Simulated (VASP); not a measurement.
# Sc (P-1) in VASP: further runs, part 4 of 7

VASP 6.6.1. Earlier steps stand in the parts before.

**48. Equation of state, PBEsol, 23.62 Å³/atom**

Contents of INCAR:

```
PREC = Accurate
ENCUT = 400
EDIFF = 1E-6
ISMEAR = 1
SIGMA = 0.2
LREAL = Auto
LASPH = T
NELM = 100
ALGO = Normal
ISIF = 2
LWAVE = F
LCHARG = F
GGA = PS
ADDGRID = F
```

Contents of KPOINTS:

```
Automatic mesh
0
Gamma
  6 6 6
```

Contents of POSCAR:

```
Sc
1.0
    3.1696164235      0.0000000000      0.0000000000
    1.4869339934      2.8154099469      0.0000000000
    1.5333461536      0.9170881146      2.6471674603
Sc
1
Direct
    0.0000000000      0.0000000000      0.0000000000
```

Potentials or basis: VASP PAW PBE potentials, release 64 (Sc_sv).

The run is started by

```bash
cat potpaw_PBE.64/Sc_sv/POTCAR > POTCAR
mpirun -np 1 vasp_std > vasp.out
```

Run time: 14 s. Hardware: 1 thread of Intel Xeon 6975P-C (Granite Rapids), shared host; peak memory 0.14 GiB.

These settings aren't checked as converged: the numbers below hold their error.

Results:

* Free energy: -6.5628 eV
* Pressure: -0.1 GPa
* Band gap on the k mesh: none (metal or under the smearing width)

Caveat: the k mesh is coarse (spacing up to 0.40 Å⁻¹), so the values aren't converged; the PAW data sets were made with another functional, which shifts forces and pressure a little.

**49. Equation of state, PBEsol, 25.08 Å³/atom**

INCAR is that of step 48.

KPOINTS is that of step 48.

Contents of POSCAR:

```
Sc
1.0
    3.2336663350      0.0000000000      0.0000000000
    1.5169811594      2.8723022436      0.0000000000
    1.5643311917      0.9356201402      2.7006600029
Sc
1
Direct
    0.0000000000      0.0000000000      0.0000000000
```

The run is started by

```bash
cat potpaw_PBE.64/Sc_sv/POTCAR > POTCAR
mpirun -np 1 vasp_std > vasp.out
```

It took 14 s on 1 thread of Intel Xeon 6975P-C (Granite Rapids), shared host; peak memory 0.14 GiB.

These settings aren't checked as converged: the numbers below hold their error.

Results:

```
Free energy            : -6.5488 eV
Pressure               : -3.1 GPa
Band gap on the k mesh : none (metal or under the smearing width)
```

Caveat: the k mesh is coarse (spacing up to 0.39 Å⁻¹), so the values aren't converged; the PAW data sets were made with another functional, which shifts forces and pressure a little.

**50. Equation of state, PBEsol, 23.62 Å³/atom**

Edit INCAR of step 49 so:

```diff
@@ -2,6 +2,6 @@
 ENCUT = 400
-EDIFF = 1E-6
+EDIFF = 0.01
 ISMEAR = 1
 SIGMA = 0.2
-LREAL = Auto
+LREAL = F
 LASPH = T
```

KPOINTS is that of step 49.

Contents of POSCAR:

```
Sc
1.0
    3.1696164235      0.0000000000      0.0000000000
    1.4869339934      2.8154099469      0.0000000000
    1.5333461536      0.9170881146      2.6471674603
Sc
1
Direct
    0.0000000000      0.0000000000      0.0000000000
```

The run is started by

```bash
cat potpaw_PBE.64/Sc_sv/POTCAR > POTCAR
mpirun -np 1 vasp_std > vasp.out
```

Run time: 4.4 s. Hardware: 1 thread of Intel Xeon 6975P-C (Granite Rapids), shared host; peak memory 0.14 GiB.

These settings aren't checked as converged: the numbers below hold their error.

Results:

* Free energy: -6.5631 eV
* Pressure: -3.0 GPa
* Band gap on the k mesh: none (metal or under the smearing width)

Caveat: the k mesh is coarse (spacing up to 0.40 Å⁻¹), so the values aren't converged; the PAW data sets were made with another functional, which shifts forces and pressure a little.

**51. Equation of state, PBEsol, 25.08 Å³/atom**

INCAR is that of step 50.

KPOINTS is that of step 50.

Contents of POSCAR:

```
Sc
1.0
    3.2336663350      0.0000000000      0.0000000000
    1.5169811594      2.8723022436      0.0000000000
    1.5643311917      0.9356201402      2.7006600029
Sc
1
Direct
    0.0000000000      0.0000000000      0.0000000000
```

Potentials or basis: VASP PAW PBE potentials, release 64 (Sc_sv).

The run is started by

```bash
cat potpaw_PBE.64/Sc_sv/POTCAR > POTCAR
mpirun -np 1 vasp_std > vasp.out
```

Run time: 4.6 s. Hardware: 1 thread of Intel Xeon 6975P-C (Granite Rapids), shared host; peak memory 0.14 GiB.

The run converged, but some of its settings lie outside the range that counts as converged, so its numbers aren't taken as properties of the crystal.

Results:

| Quantity | Value |
| --- | --- |
| Free energy | -6.5499 eV |
| Pressure | -7.4 GPa |
| Band gap on the k mesh | none (metal or under the smearing width) |

Caveat: the k mesh is coarse (spacing up to 0.39 Å⁻¹), so the values aren't converged; the PAW data sets were made with another functional, which shifts forces and pressure a little.

**52. Equation of state, PBEsol, 23.62 Å³/atom**

Edit INCAR of step 51 so:

```diff
@@ -2,3 +2,3 @@
 ENCUT = 400
-EDIFF = 0.01
+EDIFF = 0.001
 ISMEAR = 1
```

KPOINTS is that of step 51.

Contents of POSCAR:

```
Sc
1.0
    3.1696164235      0.0000000000      0.0000000000
    1.4869339934      2.8154099469      0.0000000000
    1.5333461536      0.9170881146      2.6471674603
Sc
1
Direct
    0.0000000000      0.0000000000      0.0000000000
```

The run is started by

```bash
cat potpaw_PBE.64/Sc_sv/POTCAR > POTCAR
mpirun -np 1 vasp_std > vasp.out
```

Run time: 4.9 s. Hardware: 1 thread of Intel Xeon 6975P-C (Granite Rapids), shared host; peak memory 0.14 GiB.

The run converged, but some of its settings lie outside the range that counts as converged, so its numbers aren't taken as properties of the crystal.

What came out:

```yaml
Free_energy: -6.5626 eV
Pressure: 0.2 GPa
Band_gap_on_the_k_mesh: none (metal or under the smearing width)
```

Caveat: the k mesh is coarse (spacing up to 0.40 Å⁻¹), so the values aren't converged; the PAW data sets were made with another functional, which shifts forces and pressure a little.

**53. Equation of state, PBEsol, 25.08 Å³/atom**

INCAR is that of step 52.

KPOINTS is that of step 52.

Contents of POSCAR:

```
Sc
1.0
    3.2336663350      0.0000000000      0.0000000000
    1.5169811594      2.8723022436      0.0000000000
    1.5643311917      0.9356201402      2.7006600029
Sc
1
Direct
    0.0000000000      0.0000000000      0.0000000000
```

The run is started by

```bash
cat potpaw_PBE.64/Sc_sv/POTCAR > POTCAR
mpirun -np 1 vasp_std > vasp.out
```

It took 5.6 s on 1 thread of Intel Xeon 6975P-C (Granite Rapids), shared host; peak memory 0.14 GiB.

The run converged, but some of its settings lie outside the range that counts as converged, so its numbers aren't taken as properties of the crystal.

What came out:

| Item | Value |
| --- | --- |
| Free energy | -6.5486 eV |
| Pressure | -3.2 GPa |
| Band gap on the k mesh | none (metal or under the smearing width) |

Caveat: the k mesh is coarse (spacing up to 0.39 Å⁻¹), so the values aren't converged; the PAW data sets were made with another functional, which shifts forces and pressure a little.

**54. Equation of state, PBEsol, 23.62 Å³/atom**

Edit INCAR of step 53 so:

```diff
@@ -2,3 +2,3 @@
 ENCUT = 400
-EDIFF = 0.001
+EDIFF = 1E-4
 ISMEAR = 1
```

KPOINTS is that of step 53.

Contents of POSCAR:

```
Sc
1.0
    3.1696164235      0.0000000000      0.0000000000
    1.4869339934      2.8154099469      0.0000000000
    1.5333461536      0.9170881146      2.6471674603
Sc
1
Direct
    0.0000000000      0.0000000000      0.0000000000
```

Potentials or basis: VASP PAW PBE potentials, release 64 (Sc_sv).

The run is started by

```bash
cat potpaw_PBE.64/Sc_sv/POTCAR > POTCAR
mpirun -np 1 vasp_std > vasp.out
```

Wall time 5.9 s (1 thread of Intel Xeon 6975P-C (Granite Rapids), shared host); peak memory 0.14 GiB.

The run converged, but some of its settings lie outside the range that counts as converged, so its numbers aren't taken as properties of the crystal.

What came out:

| Property | Result |
| --- | --- |
| Free energy | -6.5626 eV |
| Pressure | -0.1 GPa |
| Band gap on the k mesh | none (metal or under the smearing width) |

Caveat: the k mesh is coarse (spacing up to 0.40 Å⁻¹), so the values aren't converged; the PAW data sets were made with another functional, which shifts forces and pressure a little.

**55. Equation of state, PBEsol, 25.08 Å³/atom**

INCAR is that of step 54.

KPOINTS is that of step 54.

Contents of POSCAR:

```
Sc
1.0
    3.2336663350      0.0000000000      0.0000000000
    1.5169811594      2.8723022436      0.0000000000
    1.5643311917      0.9356201402      2.7006600029
Sc
1
Direct
    0.0000000000      0.0000000000      0.0000000000
```

The run is started by

```bash
cat potpaw_PBE.64/Sc_sv/POTCAR > POTCAR
mpirun -np 1 vasp_std > vasp.out
```

Run time: 6.2 s. Hardware: 1 thread of Intel Xeon 6975P-C (Granite Rapids), shared host; peak memory 0.14 GiB.

These settings aren't checked as converged: the numbers below hold their error.

Results:

| Property | Result |
| --- | --- |
| Free energy | -6.5486 eV |
| Pressure | -3.2 GPa |
| Band gap on the k mesh | none (metal or under the smearing width) |

Caveat: the k mesh is coarse (spacing up to 0.39 Å⁻¹), so the values aren't converged; the PAW data sets were made with another functional, which shifts forces and pressure a little.

**56. Equation of state, PBEsol, 23.62 Å³/atom**

Edit INCAR of step 55 so:

```diff
@@ -2,3 +2,3 @@
 ENCUT = 400
-EDIFF = 1E-4
+EDIFF = 1E-5
 ISMEAR = 1
```

KPOINTS is that of step 55.

Contents of POSCAR:

```
Sc
1.0
    3.1696164235      0.0000000000      0.0000000000
    1.4869339934      2.8154099469      0.0000000000
    1.5333461536      0.9170881146      2.6471674603
Sc
1
Direct
    0.0000000000      0.0000000000      0.0000000000
```

The run is started by

```bash
cat potpaw_PBE.64/Sc_sv/POTCAR > POTCAR
mpirun -np 1 vasp_std > vasp.out
```

It took 6.1 s on 1 thread of Intel Xeon 6975P-C (Granite Rapids), shared host; peak memory 0.14 GiB.

These settings aren't checked as converged: the numbers below hold their error.

Results:

| Quantity | Value |
| --- | --- |
| Free energy | -6.5626 eV |
| Pressure | -0.2 GPa |
| Band gap on the k mesh | none (metal or under the smearing width) |

Caveat: the k mesh is coarse (spacing up to 0.40 Å⁻¹), so the values aren't converged; the PAW data sets were made with another functional, which shifts forces and pressure a little.

**57. Equation of state, PBEsol, 25.08 Å³/atom**

INCAR is that of step 56.

KPOINTS is that of step 56.

Contents of POSCAR:

```
Sc
1.0
    3.2336663350      0.0000000000      0.0000000000
    1.5169811594      2.8723022436      0.0000000000
    1.5643311917      0.9356201402      2.7006600029
Sc
1
Direct
    0.0000000000      0.0000000000      0.0000000000
```

Potentials or basis: VASP PAW PBE potentials, release 64 (Sc_sv).

The run is started by

```bash
cat potpaw_PBE.64/Sc_sv/POTCAR > POTCAR
mpirun -np 1 vasp_std > vasp.out
```

Wall time 6.3 s (1 thread of Intel Xeon 6975P-C (Granite Rapids), shared host); peak memory 0.14 GiB.

These settings aren't checked as converged: the numbers below hold their error.

What came out:

```yaml
Free_energy: -6.5486 eV
Pressure: -3.1 GPa
Band_gap_on_the_k_mesh: none (metal or under the smearing width)
```

Caveat: the k mesh is coarse (spacing up to 0.39 Å⁻¹), so the values aren't converged; the PAW data sets were made with another functional, which shifts forces and pressure a little.

**58. Equation of state, PBEsol, 23.62 Å³/atom**

Edit INCAR of step 57 so:

```diff
@@ -2,3 +2,3 @@
 ENCUT = 400
-EDIFF = 1E-5
+EDIFF = 1E-6
 ISMEAR = 1
@@ -13,2 +13,2 @@
 GGA = PS
-ADDGRID = F
+ADDGRID = T
```

KPOINTS is that of step 57.

Contents of POSCAR:

```
Sc
1.0
    3.1696164235      0.0000000000      0.0000000000
    1.4869339934      2.8154099469      0.0000000000
    1.5333461536      0.9170881146      2.6471674603
Sc
1
Direct
    0.0000000000      0.0000000000      0.0000000000
```

The run is started by

```bash
cat potpaw_PBE.64/Sc_sv/POTCAR > POTCAR
mpirun -np 1 vasp_std > vasp.out
```

Wall time 8.7 s (1 thread of Intel Xeon 6975P-C (Granite Rapids), shared host); peak memory 0.21 GiB.

The run converged, but some of its settings lie outside the range that counts as converged, so its numbers aren't taken as properties of the crystal.

What came out:

* Free energy: -6.5626 eV
* Pressure: -0.1 GPa
* Band gap on the k mesh: none (metal or under the smearing width)

Caveat: the k mesh is coarse (spacing up to 0.40 Å⁻¹), so the values aren't converged; the PAW data sets were made with another functional, which shifts forces and pressure a little.

**59. Equation of state, PBEsol, 25.08 Å³/atom**

INCAR is that of step 58.

KPOINTS is that of step 58.

Contents of POSCAR:

```
Sc
1.0
    3.2336663350      0.0000000000      0.0000000000
    1.5169811594      2.8723022436      0.0000000000
    1.5643311917      0.9356201402      2.7006600029
Sc
1
Direct
    0.0000000000      0.0000000000      0.0000000000
```

The run is started by

```bash
cat potpaw_PBE.64/Sc_sv/POTCAR > POTCAR
mpirun -np 1 vasp_std > vasp.out
```

Run time: 7.5 s. Hardware: 1 thread of Intel Xeon 6975P-C (Granite Rapids), shared host; peak memory 0.21 GiB.

The run converged, but some of its settings lie outside the range that counts as converged, so its numbers aren't taken as properties of the crystal.

Results:

```yaml
Free_energy: -6.5486 eV
Pressure: -3.1 GPa
Band_gap_on_the_k_mesh: none (metal or under the smearing width)
```

Caveat: the k mesh is coarse (spacing up to 0.39 Å⁻¹), so the values aren't converged; the PAW data sets were made with another functional, which shifts forces and pressure a little.

**60. Equation of state, PBEsol, 23.62 Å³/atom**

Edit INCAR of step 59 so:

```diff
@@ -6,3 +6,3 @@
 LREAL = F
-LASPH = T
+LASPH = F
 NELM = 100
@@ -13,2 +13,2 @@
 GGA = PS
-ADDGRID = T
+ADDGRID = F
```

KPOINTS is that of step 59.

Contents of POSCAR:

```
Sc
1.0
    3.1696164235      0.0000000000      0.0000000000
    1.4869339934      2.8154099469      0.0000000000
    1.5333461536      0.9170881146      2.6471674603
Sc
1
Direct
    0.0000000000      0.0000000000      0.0000000000
```

Potentials or basis: VASP PAW PBE potentials, release 64 (Sc_sv).

The run is started by

```bash
cat potpaw_PBE.64/Sc_sv/POTCAR > POTCAR
mpirun -np 1 vasp_std > vasp.out
```

Run time: 5.9 s. Hardware: 1 thread of Intel Xeon 6975P-C (Granite Rapids), shared host; peak memory 0.14 GiB.

The run converged, but some of its settings lie outside the range that counts as converged, so its numbers aren't taken as properties of the crystal.

What came out:

```
Free energy            : -6.5626 eV
Pressure               : -0.1 GPa
Band gap on the k mesh : none (metal or under the smearing width)
```

Caveat: the k mesh is coarse (spacing up to 0.40 Å⁻¹), so the values aren't converged; the PAW data sets were made with another functional, which shifts forces and pressure a little.

**61. Equation of state, PBEsol, 25.08 Å³/atom**

INCAR is that of step 60.

KPOINTS is that of step 60.

Contents of POSCAR:

```
Sc
1.0
    3.2336663350      0.0000000000      0.0000000000
    1.5169811594      2.8723022436      0.0000000000
    1.5643311917      0.9356201402      2.7006600029
Sc
1
Direct
    0.0000000000      0.0000000000      0.0000000000
```

The run is started by

```bash
cat potpaw_PBE.64/Sc_sv/POTCAR > POTCAR
mpirun -np 1 vasp_std > vasp.out
```

Run time: 6.3 s. Hardware: 1 thread of Intel Xeon 6975P-C (Granite Rapids), shared host; peak memory 0.14 GiB.

These settings aren't checked as converged: the numbers below hold their error.

What came out:

* Free energy: -6.5486 eV
* Pressure: -3.1 GPa
* Band gap on the k mesh: none (metal or under the smearing width)

Caveat: the k mesh is coarse (spacing up to 0.39 Å⁻¹), so the values aren't converged; the PAW data sets were made with another functional, which shifts forces and pressure a little.

**62. Equation of state, PBEsol, 23.62 Å³/atom**

Contents of INCAR:

```
PREC = Normal
ENCUT = 400
EDIFF = 1E-4
ISMEAR = 1
SIGMA = 0.2
LREAL = Auto
LASPH = T
NELM = 100
ALGO = Normal
ISIF = 2
LWAVE = F
LCHARG = F
GGA = PS
ADDGRID = F
```

KPOINTS is that of step 61.

Contents of POSCAR:

```
Sc
1.0
    3.1696164235      0.0000000000      0.0000000000
    1.4869339934      2.8154099469      0.0000000000
    1.5333461536      0.9170881146      2.6471674603
Sc
1
Direct
    0.0000000000      0.0000000000      0.0000000000
```

The run is started by

```bash
cat potpaw_PBE.64/Sc_sv/POTCAR > POTCAR
mpirun -np 1 vasp_std > vasp.out
```

Run time: 5.1 s. Hardware: 1 thread of Intel Xeon 6975P-C (Granite Rapids), shared host; peak memory 0.11 GiB.

These settings aren't checked as converged: the numbers below hold their error.

Results:

```yaml
Free_energy: -6.5631 eV
Pressure: -0.1 GPa
Band_gap_on_the_k_mesh: none (metal or under the smearing width)
```

Caveat: the k mesh is coarse (spacing up to 0.40 Å⁻¹), so the values aren't converged; the PAW data sets were made with another functional, which shifts forces and pressure a little.

**63. Equation of state, PBEsol, 25.08 Å³/atom**

INCAR is that of step 62.

KPOINTS is that of step 62.

Contents of POSCAR:

```
Sc
1.0
    3.2336663350      0.0000000000      0.0000000000
    1.5169811594      2.8723022436      0.0000000000
    1.5643311917      0.9356201402      2.7006600029
Sc
1
Direct
    0.0000000000      0.0000000000      0.0000000000
```

Potentials or basis: VASP PAW PBE potentials, release 64 (Sc_sv).

The run is started by

```bash
cat potpaw_PBE.64/Sc_sv/POTCAR > POTCAR
mpirun -np 1 vasp_std > vasp.out
```

It took 4.8 s on 1 thread of Intel Xeon 6975P-C (Granite Rapids), shared host; peak memory 0.11 GiB.

The run converged, but some of its settings lie outside the range that counts as converged, so its numbers aren't taken as properties of the crystal.

What came out:

```yaml
Free_energy: -6.5490 eV
Pressure: -3.2 GPa
Band_gap_on_the_k_mesh: none (metal or under the smearing width)
```

Caveat: the k mesh is coarse (spacing up to 0.39 Å⁻¹), so the values aren't converged; the PAW data sets were made with another functional, which shifts forces and pressure a little.

**64. Equation of state, PBEsol, 23.62 Å³/atom**

Contents of INCAR:

```
PREC = Accurate
ENCUT = 200
EDIFF = 1E-6
ISMEAR = 1
SIGMA = 0.2
LREAL = F
LASPH = T
NELM = 100
ALGO = Normal
ISIF = 2
LWAVE = F
LCHARG = F
GGA = PS
ADDGRID = F
```

Contents of KPOINTS:

```
Automatic mesh
0
Gamma
  9 9 9
```

Contents of POSCAR:

```
Sc
1.0
    3.1696164235      0.0000000000      0.0000000000
    1.4869339934      2.8154099469      0.0000000000
    1.5333461536      0.9170881146      2.6471674603
Sc
1
Direct
    0.0000000000      0.0000000000      0.0000000000
```

The run is started by

```bash
cat potpaw_PBE.64/Sc_sv/POTCAR > POTCAR
mpirun -np 1 vasp_std > vasp.out
```

It took 5.9 s on 1 thread of Intel Xeon 6975P-C (Granite Rapids), shared host; peak memory 0.12 GiB.

The run converged, but a check on its numbers failed (symmetry, net force, bounds or a known fault of this set-up), so they aren't taken as properties of the crystal.

Caveat: the cutoff lies under the usual one of these potentials, so the numbers hold a large basis-set error; the PAW data sets were made with another functional, which shifts forces and pressure a little.

(Part 4 of 7 ends here.)
